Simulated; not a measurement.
Runs of the program on SbAs (Stibarsen). The typed cell holds 2 atoms: a = 4.295 Å, b = 4.295 Å, c = 4.295 Å, α = 55.88°, β = 55.88°, γ = 55.88°.

```tsv
task	level	cutoff (eV)	smearing	gap on the mesh (eV)	pressure (GPa)	largest force (eV/Å)
band structure	RPBE+D4	220	gaussian 0.1 eV	-	-5.6	(a)
single point	PBEsol	220	gaussian 0.1 eV	none	(b)	0.23
single point	PBE	220	gaussian 0.1 eV	none	-1.0	0.23
single point	LDA	221	tetrahedron	none	-5.0	0.36
single point	PBE	220	gaussian 0.02 eV	none	-1.0	0.23
```

Alike in all rows: potentials or basis all-electron LAPW, scalar-relativistic; no spin polarisation; cell atoms moved at random, drawn with an rms of 0.1 Å; k mesh 8 × 8 × 8; basis error allowed 0.001 eV/atom.

Fill in the values left out.

(a) 0.22; (b) -3.9.

Caveats: spin-orbit coupling is left out, which moves the levels of the heavy elements (some runs); pairwise dispersion overbinds metals, which lowers pressure and volume (some runs); with tetrahedron occupations forces and stress needn't match the slope of the energy (some runs).

A k mesh can miss the band edges, and the runs leave out spin-orbit coupling on As, Sb.

A gap of «none» marks a metal or a gap under the smearing width.

Wall times with 2 atoms in the input: PBEsol single point, 2 min; PBE single point (2 runs), 2.1 to 2.5 min each; LDA single point, 2.3 min; RPBE+D4 band structure, 2.4 min. They ran on one thread of Intel Xeon at 2.7 GHz. Each time covers all that its run computed. The hosts were shared, and the program was a development build.
